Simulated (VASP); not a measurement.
# Ti5Se4 (P1) in VASP: reference runs

Aim: a first look at Ti5Se4 with PBE, on the cell as given.

Program: VASP 6.6.1. These are calculated values, not measurements. Logs are shortened: lines on timing, memory, paths and dates and some standing lists are left out, and cuts for length are marked.

**1. The cell of the first run**

The typed cell holds 9 atoms: a = 7.072 Å, b = 7.072 Å, c = 7.072 Å, α = 93.51°, β = 93.51°, γ = 151.34°.

The cell comes from a database or a generator and needn't be the stable form of this composition.

**2. Single point, PBE (all Ti atoms moved 0.04 Å in one direction)**

Contents of INCAR:

```
SYSTEM = Ti5Se4
PREC     = Accurate       ! precision mode
ENCUT    = 520            ! plane-wave cutoff, eV
EDIFF    = 1E-7           ! SCF threshold, eV
ISMEAR   = -1             ! smearing method
SIGMA    = 0.05           ! smearing width, eV
LREAL    = .False.        ! projectors in reciprocal space
LASPH    = .True.         ! aspherical terms in the spheres
NELM     = 60             ! most SCF steps
ALGO     = Normal         ! electronic algorithm
ISIF     = 2              ! what is computed and relaxed
LWAVE    = .False.        ! write WAVECAR
LCHARG   = .False.        ! write CHGCAR
GGA      = PE             ! functional
NBANDS   = 52             ! bands
```

Contents of KPOINTS:

```
Automatic mesh
0
Gamma
  8 8 4
  0 0 0
```

Contents of POSCAR:

```
Ti5Se4
1.0
   -4.8450032600      4.8450032600      1.7506044200
    4.8450032600     -4.8450032600      1.7506044200
    4.8450032600      4.8450032600     -1.7506044200
Ti Se
5 4
Direct
    0.9980134600      0.9972819900      0.9975800600
    0.3043954900      0.3694333400      0.6761134500
    0.6258621100      0.3036640200      0.9318107400
    0.3701648100      0.6908999500      0.0633493800
    0.6916314200      0.6251306400      0.3190466700
    0.0606960000      0.2748833200      0.3327235500
    0.7309973800      0.0616103400      0.7897519500
    0.2739689800      0.9451847000      0.2162979100
    0.9442703600      0.7319117200      0.6733263100
```

Potentials or basis: VASP PAW PBE potentials, release 64 (Ti_sv, Se).

Run with:

```
cat potpaw_PBE.64/Ti_sv/POTCAR potpaw_PBE.64/Se/POTCAR > POTCAR
mpirun -np 1 vasp_std > vasp.out
```

OUTCAR:

```text
SYSTEM = Ti5Se4
   PREC = Accurate
   ENCUT = 520
   EDIFF = 1E-7
   ISMEAR = -1
   LREAL = .False.
   LASPH = .True.
   NELM = 60
   ISIF = 2
   GGA = PE

 ion  position               nearest neighbor table
   1  0.998  0.997  0.998-   9 2.65   7 2.68   8 2.70   6 2.73   5 2.85   5 2.85   2 2.85   4 2.85
                             2 2.85   4 2.85   3 2.85   3 2.85
   2  0.304  0.369  0.676-   6 2.57   9 2.58   9 2.59   7 2.64   7 2.65   1 2.85   1 2.85
   3  0.626  0.304  0.932-   7 2.57   9 2.60   9 2.61   8 2.61   8 2.63   1 2.85   1 2.85
   4  0.370  0.691  0.063-   7 2.56   7 2.57   8 2.62   6 2.64   6 2.65   1 2.85   1 2.85
   5  0.692  0.625  0.319-   6 2.60   8 2.60   6 2.61   8 2.61   9 2.63   1 2.85   1 2.85
   6  0.061  0.275  0.333-   2 2.57   5 2.60   5 2.61   4 2.64   4 2.65   1 2.73
   7  0.731  0.062  0.790-   4 2.56   3 2.57   4 2.57   2 2.64   2 2.65   1 2.68
   8  0.274  0.945  0.216-   5 2.60   5 2.61   3 2.61   4 2.62   3 2.63   1 2.70
   9  0.944  0.732  0.673-   2 2.58   2 2.59   3 2.60   3 2.61   5 2.63   1 2.65

  LATTYP: Found a body centered tetragonal cell.
 ALAT       =     9.6900065200
 C/A-ratio  =     0.3613216186

  Lattice vectors:

 A1 = (  -4.8450032600,   4.8450032600,   1.7506044200)
 A2 = (   4.8450032600,  -4.8450032600,   1.7506044200)
 A3 = (   4.8450032600,   4.8450032600,  -1.7506044200)

Analysis of symmetry for initial positions (statically):
=====================================================================
 Subroutine PRICEL returns:
 Original cell was already a primitive cell.

 Routine SETGRP: Setting up the symmetry group for a
 body centered tetragonal supercell.

 Subroutine GETGRP returns: Found  1 space group operations
 (whereof  1 operations were pure point group operations)
 out of a pool of 16 trial point group operations.

The static configuration has the point symmetry C_1 .

Analysis of symmetry for dynamics (positions and initial velocities):
=====================================================================
 Subroutine PRICEL returns:
 Original cell was already a primitive cell.

 Routine SETGRP: Setting up the symmetry group for a
 body centered tetragonal supercell.

 Subroutine GETGRP returns: Found  1 space group operations
 (whereof  1 operations were pure point group operations)
 out of a pool of 16 trial point group operations.

The dynamic configuration has the point symmetry C_1 .

 Subroutine INISYM returns: Found  1 space group operations
 (whereof  1 operations are pure point group operations),
 and found     1 'primitive' translations

----------------------------------------------------------------------------------------

                                     Primitive cell

  volume of cell :     164.3751

  direct lattice vectors                    reciprocal lattice vectors
    -4.845003260  4.845003260  1.750604420     0.000000000  0.103199105  0.285615639
     4.845003260 -4.845003260  1.750604420     0.103199105  0.000000000  0.285615639
     4.845003260  4.845003260 -1.750604420     0.103199105  0.103199105  0.000000000

  length of vectors
     7.071967832  7.071967832  7.071967832     0.303687913  0.303687913  0.145945574

  position of ions in fractional coordinates (direct lattice)
     0.998013460  0.997281990  0.997580060
     0.304395490  0.369433340  0.676113450
     0.625862110  0.303664020  0.931810740
     0.370164810  0.690899950  0.063349380
     0.691631420  0.625130640  0.319046670
     0.060696000  0.274883320  0.332723550
     0.730997380  0.061610340  0.789751950
     0.273968980  0.945184700  0.216297910
     0.944270360  0.731911720  0.673326310

  ion indices of the primitive-cell ions
   primitive index   ion index
                 1           1
                 2           2
                 3           3
                 4           4
                 5           5
                 6           6
                 7           7
                 8           8
[... 27 lines left out ...]
|           W    W  A    A  R    R  N N  N  II  N N  N  G       !!!           |
|           W WW W  AAAAAA  RRRRR   N  N N  II  N  N N  G  GGG   !            |
|           WW  WW  A    A  R   R   N   NN  II  N   NN  G    G                |
|           W    W  A    A  R    R  N    N  II  N    N   GGGG   !!!           |
|                                                                             |
|     Your reciprocal lattice and k-lattice belong to different lattice       |
|     classes:                                                                |
|                                                                             |
|        The reciprocal lattice is body-centered tetragonal,                  |
|        whereas your k-lattice is base-centered monoclinic.                  |
|                                                                             |
|     Results are often still useful ...                                      |
|                                                                             |
 -----------------------------------------------------------------------------

 WARNING: IBZKPT: internal override: KBLOWUP is changed to .FALSE.
      ... skipping the blow-up phase ...

 Subroutine IBZKPT returns following result:
 ===========================================

 Found    132 irreducible k-points:

 Following reciprocal coordinates:
            Coordinates               Weight
  0.000000  0.000000  0.000000      1.000000
  0.125000  0.000000  0.000000      2.000000
  0.250000  0.000000  0.000000      2.000000
  0.375000 -0.000000  0.000000      2.000000
  0.500000  0.000000  0.000000      1.000000
  0.000000  0.125000  0.000000      2.000000
[... 16 lines left out ...]
  0.125000  0.375000  0.000000      2.000000
  0.250000  0.375000  0.000000      2.000000
 [... further k-points ...]
   k-points           NKPTS =    132   k-points in BZ     NKDIM =    132   number of bands    NBANDS=     52
   number of dos      NEDOS =    301   number of ions     NIONS =      9
   total plane-waves  NPLWV = 157464
   dimension x,y,z NGX =    54 NGY =   54 NGZ =   54
   dimension x,y,z NGXF=   108 NGYF=  108 NGZF=  108
   ions per type =               5   4
   NGX,Y,Z   is equivalent  to a cutoff of  12.69, 12.69, 12.69 a.u.
   NGXF,Y,Z  is equivalent  to a cutoff of  25.39, 25.39, 25.39 a.u.
 SYSTEM =  Ti5Se4
   PREC   = accura    normal or accurate (medium, high low for compatibility)
   ISTART =      0    job   : 0-new  1-cont  2-samecut
   ICHARG =      2    charge: 1-file 2-atom 10-const
   ISPIN  =      1    spin polarized calculation?
   LNONCOLLINEAR =      F non collinear calculations
   LSORBIT =      F    spin-orbit coupling
   LASPH  =      T    aspherical Exc in radial PAW
   ENCUT  =  520.0 eV  38.22 Ry    6.18 a.u.  13.15 13.15 13.15*2*pi/ulx,y,z
   NELM   =     60;   NELMIN=  2; NELMDL= -5     # of ELM steps
   EDIFF  = 0.1E-06   stopping-criterion for ELM
   LREAL  =      F    real-space projection
   EDIFFG = 0.1E-05   stopping-criterion for IOM
   NSW    =      0    number of steps for IOM
   IBRION =     -1    ionic relax: 0-MD 1-quasi-New 2-CG
   NFREE  =      0    steps in history (QN), initial steepest desc. (CG)
   ISIF   =      2    stress and relaxation
   ISYM   =      2    0-nonsym 1-usesym 2-fastsym
   POTIM  = 0.5000    time-step for ionic-motion
   TEBEG  =    0.0;   TEEND  =   0.0 temperature during run
   PSTRESS=    0.0 pullay stress
   NELECT =      84.0000    total number of electrons
   NUPDOWN=      -1.0000    fix difference up-down
   EMIN   =  10.00;   EMAX   =-10.00  energy-range for DOS
   EFERMI =   0.00;   METHOD = LEGACY
   ISMEAR =    -1;   SIGMA  =   0.05  broadening in eV -4-tet -1-fermi 0-gaus
   EFERMI_NEDOS =   21; number of points for ismear=-14 and -15
   IALGO  =     38    algorithm
   IMIX   =      4    mixing-type and parameters
     AMIX     =   0.40;   BMIX     =  1.00
     AMIX_MAG =   1.60;   BMIX_MAG =  1.00
  volume/ion in A,a.u.               =      18.26       123.25
  Fermi-wavevector in a.u.,A,eV,Ry     =   1.308848  2.473364 23.307910  1.713083
  Thomas-Fermi vector in A             =   2.439487
   LORBIT       =      0    0 simple, 1 ext, 2 COOP (PROOUT), +10 PAW based schemes
   GGA     = PE    functional components
   LHFCALC =     F    Hartree Fock is set to
   AEXX    =    0.0000 exact exchange contribution
   IVDW    =     0    specifies the selected vdW correction
   LEPSILON=     F    determine dielectric tensor
   LRPA    =     F    only Hartree local field effects (RPA)
 non-spin polarized calculation
  energy-cutoff  :      520.00
  volume of cell :      164.38
 maximum number of plane-waves:      4466
 NGX is ok and might be reduce to    54
   NGX = 27   NGY = 27   NGZ = 27

 number of electron      84.0000004 magnetization

 Free energy of the ion-electron system (eV)
  ---------------------------------------------------
  ext. energy  EPLUGINS =         0.00000000
  ---------------------------------------------------
  free energy    TOTEN  =       -62.74266902 eV

  energy without entropy =      -62.68659313  energy(sigma->0) =      -62.71463107

 E-fermi :   7.5248     XC(G=0): -10.8811

 val. band max:        7.5223503400   @ k =   0.1250  -0.1250   0.2500
 cond. band min:       7.5251007224   @ k =   0.2500   0.5000   0.5000
 fundamental gap:      0.0027503824
 Fermi energy:         7.5247865953

 k-point     1 :       0.0000    0.0000    0.0000
  band No.  band energies     occupation
      1     -49.4447      2.00000
      2     -49.4268      2.00000
      3     -49.4125      2.00000
      4     -49.4091      2.00000
      5     -48.8929      2.00000
      6     -25.9023      2.00000
[... 1309 lines left out ...]
     51       9.5746      0.00000
     52       9.5926      0.00000

 [... further k-points ...]
[... 5 lines left out ...]
  --------------------------------------------------------------------------------------
  -------------------------------------------------------------------------------------
  Total        1.2947344      1.2955857      0.2196339      0.0074277      0.0205239      0.0388632
  in kB       12.6198769     12.6281747      2.1407886      0.0723981      0.2000484      0.3788029
  external PRESSURE =       9.1296134 kB  Pullay stress =       0.0000000 kB

 VOLUME and BASIS-vectors are now :
 -----------------------------------------------------------------------------
  energy-cutoff  :      520.00
  volume of cell :      164.38
      direct lattice vectors                 reciprocal lattice vectors
    -4.845003260  4.845003260  1.750604420     0.000000000  0.103199105  0.285615639
     4.845003260 -4.845003260  1.750604420     0.103199105  0.000000000  0.285615639
     4.845003260  4.845003260 -1.750604420     0.103199105  0.103199105  0.000000000

 POSITION                                       TOTAL-FORCE (eV/Angst)
 -----------------------------------------------------------------------------------
      4.82973      4.83682      1.74660         0.290340      0.139894     -0.002095
      3.59088      2.96066     -0.00400         0.178170      0.066566      0.062688
      2.95358      6.07568     -0.00400         0.290827      0.179893      0.066641
      1.86089     -1.24703      1.74660         0.245481      0.224809      0.064049
      1.22359      1.86798      1.74660         0.141021      0.003352      0.065605
      2.64978      0.57431      0.00500        -0.164051     -0.274542     -0.058199
      0.58317      7.06953      0.00500        -0.376961     -0.201743     -0.065149
      4.30001     -2.20408      1.75560        -0.231839      0.005374     -0.063328
      2.23339      4.29115      1.75560        -0.372987     -0.143603     -0.070213
 -----------------------------------------------------------------------------------
    total drift:                                0.000511      0.000116      0.000059

  FREE ENERGIE OF THE ION-ELECTRON SYSTEM (eV)
  ---------------------------------------------------
  free  energy   TOTEN  =       -62.7426690172 eV

  energy  without entropy=      -62.6865931280  energy(sigma->0) =      -62.71463107
```

It took 38 min on 1 thread of Intel Xeon Platinum 8488C (Sapphire Rapids), shared host; peak memory 0.98 GiB.

What came out:

```yaml
Free_energy: -62.7427 eV
Pressure: 0.9 GPa
Largest_force: 0.432 eV/Å
Band_gap_on_the_k_mesh: none (metal or under the smearing width)
```

Forces on the atoms (eV/Å):
```
Ti   0.290  0.140 -0.002
Ti   0.178  0.067  0.063
Ti   0.291  0.180  0.067
Ti   0.245  0.225  0.064
Ti   0.141  0.003  0.066
Se  -0.164 -0.275 -0.058
Se  -0.377 -0.202 -0.065
Se  -0.232  0.005 -0.063
Se  -0.373 -0.144 -0.070
```
